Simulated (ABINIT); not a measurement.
Here is an ABINIT 10.8.3 (patched build) calculation.

Contents of run.abi:

```
pp_dirpath "./"
pseudos "33_As_15_1.8_2.1_pbe_n_v1.0.psp8, 13_Al_3_1.9_1.9_pbe_n_v1.0.psp8"

acell 3*1.0 Angstrom
rprim
     0.0000000000     2.8304000000     2.8304000000
     2.8304000000     0.0000000000     2.8304000000
     2.8304000000     2.8304000000     0.0000000000
ntypat 2
znucl 33 13
natom 2
typat 1 2
xred
     0.7500000000     0.7500000000     0.7500000000
     0.0000000000     0.0000000000     0.0000000000

ecut 34.0

kptopt 1
ngkpt 6 6 6
nshiftk 1
shiftk 0.0 0.0 0.0

ixc 11

nband 13
occopt 3
tsmear 0.05 eV

nstep 100
tolvrs 1.0e-10

iomode 3
prtwf 0
prtden 0
prteig 0
prtebands 0
enunit 1
```

Potentials or basis: SPMS NC PBE v1.0.

The run is started by

```bash
$ abinit run.abi > log 2>&1
```

Predict the pressure.

2.6 GPa.

Predict the band gap on the k mesh.

1.44 eV, indirect (least direct gap 2.05 eV).

A k mesh can miss the band edges. Expect the measured gap to be larger: semilocal functionals such as PBE lack the derivative discontinuity.

Timing: the PBE single point behind this (2 atoms in its input) took 27 s of wall time on one thread of Arm Neoverse N1. The host was shared, so the time is rough.
